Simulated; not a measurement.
**Ge2Mo: equation of state with PBE**

Crystal: Ge2Mo.

```
Mo Ge
1.0
    -1.66010    1.66010    4.09319
     1.66010   -1.66010    4.09319
     1.66010    1.66010   -4.09319
Mo Ge
1 2
Direct
  0.00000 0.00000 0.00000
  0.33833 0.33833 0.00000
  0.66167 0.66167 0.00000
```

The cell comes from a database or a generator and needn't be the stable form of this composition.

```
Program             : unnamed code
Task                : equation of state
Functional          : PBE
Potentials or basis : built-in PAW
Cutoff              : 420 eV
Density cutoff      : 1680 eV
k mesh              : 11 × 11 × 11
Occupations         : fermi-dirac, width 0.05 eV
Spin                : no spin polarisation
```

| Quantity | Value |
| --- | --- |
| Equilibrium volume | 15.38 Å³/atom |
| Bulk modulus at fixed shape and positions | 164 GPa |
| Pressure derivative of the bulk modulus | 4.7 |

Energy against volume, from the lowest point:
| volume (Å³/atom) | energy (meV/atom) |
| --- | --- |
| 14.138 | 60.42 |
| 14.439 | 33.35 |
| 14.740 | 14.85 |
| 15.041 | 4.01 |
| 15.341 | 0.00 |
| 15.642 | 2.11 |
| 15.943 | 9.67 |

All runs of the series together: 30 s on 2 threads of Arm Neoverse V1, on a shared host.

Caveat: the cell was scaled at fixed shape and fractional positions, which overstates the stiffness of a crystal with free parameters, most of all of layers and chains.
